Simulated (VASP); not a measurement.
Here is a VASP 6.6.1 calculation.

File INCAR:

```
SYSTEM = Se
PREC = Accurate
ENCUT = 520
EDIFF = 1E-6
ISMEAR = 0
SIGMA = 0.1
LREAL = .FALSE.
LASPH = .TRUE.
NELM = 100
ALGO = Fast
ISIF = 2
LWAVE = .FALSE.
LCHARG = .FALSE.
GGA = PS
NBANDS = 9
```

KPOINTS

```
regular mesh
0
G
  28 28 28
  0 0 0
```

File POSCAR:

```
Se
1.0
   -1.4334183129      1.4334183129      1.4334183129
    1.4334183129     -1.4334183129      1.4334183129
    1.4334183129      1.4334183129     -1.4334183129
Se
1
Direct
    0.0000000000      0.0000000000      0.0000000000
```

Potentials or basis: VASP PAW PBE potentials, release 64 (Se).

The run is started by

```sh
$ cat potpaw_PBE.64/Se/POTCAR > POTCAR
$ mpirun -np 1 vasp_std > vasp.out
```

Task: Estimate the pressure.

Result: 127.0 GPa.

Task: What does it give for the band gap on the k mesh?

Result: None (metal or under the smearing width).

Caveat: the pressure on the cell as given is tens of GPa; the PAW data sets were made with another functional, which shifts forces and pressure a little.

Run time: the PBEsol single point behind this took 18 s on one MPI rank of Intel Xeon 6975P-C (Granite Rapids). The host was shared, so the time is rough.
